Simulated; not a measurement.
## Ta$_{2}$C: how the free axis answers a strain

Ta$_{2}$C, P-3m1, a = 3.122 Å, c = 4.962 Å. The structure is a COD entry; whether it is the stable form wasn't checked. The program: PBE, PAW, 420 eV, Γ-centred 15×15×8 mesh on 3 atoms, Gaussian smearing 0.10 eV; no spin polarisation. Series: uniaxial strain along c, with a, b and atoms relaxed; x is the strain in per cent. y is the change of a in per cent of 3.122 Å.

```
x (%) y (%)
 -3.0      ?
 -2.0   0.48
 -1.0   0.23
  0.0   0.00
  1.0  -0.21
  2.0  -0.42
  3.0  -0.62
```

Q: Fit y = c1 x + c2 x² to the other rows, say what c1 measures, and predict the missing y.

A: Least squares on the rows shown. y = −0.2252 x + 0.006607 x². So −c1 = 0.225 is Poisson's ratio for this pair of axes. At x = -3.0 the fit asked for gives 0.74 %. The run gave 0.73 %, so the fit is 0.01 % too high, a small miss on the scale of the series.

Spin–orbit coupling is left out, which can shift energies with elements as heavy as these.

Wall-clock times with 3 atoms in the input, where recorded: PBE single point, 5.8 s; PBE cell relaxation (6 runs), 76 to 87 s each. They ran on one thread (processor not recorded). This isn't a like-for-like benchmark. The program was a development build.
